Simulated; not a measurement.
Computed with an electronic-structure code, DFT PBE, scalar-relativistic, plane waves, PAW.

Plane waves to 420 eV, a k mesh through Γ of 8×8×4 on the computed 6-atom cell and Gaussian smearing (0.10 eV); no spin polarisation.

```
Zr Ge Se
1.0
     3.61768    0.03690   -0.00686
     0.03690    3.61768    0.00686
    -0.01533    0.01533    8.13914
Zr Ge Se
2 2 2
Cartesian
  -0.0638 1.9118 2.1313
  1.8965 -0.0484 6.0078
  -0.0682 -0.0682 0.0000
  1.8556 1.8556 0.0000
  0.0186 1.8278 4.9679
  1.8125 0.0339 3.1712
```

(1) Is this geometry at equilibrium? Which atom feels the largest force?

(2) Give all forces and the stress.

## Answers

(1) It isn't. Atom 1 (Zr) feels (1.10, -1.30, 0.66) eV/Å, 1.827 eV/Å in size, and symmetry-related atoms feel the same size.

(2)
```
atom Fx Fy Fz
 Zr1   1.100  -1.302   0.657
 Zr2  -1.302   1.100  -0.657
 Ge3   1.046   1.046   0.000
 Ge4  -0.843  -0.843   0.000
 Se5   0.614  -0.614   0.757
 Se6  -0.614   0.614  -0.757
```
Stress (GPa, compression positive):
```
12.82 -2.49  1.50
-2.49 12.82 -1.50
 1.50 -1.50 14.32
```

Cost: 1 run of about 0.84 core-minutes, on AMD EPYC 7R43 (Zen 3) (shared hosts).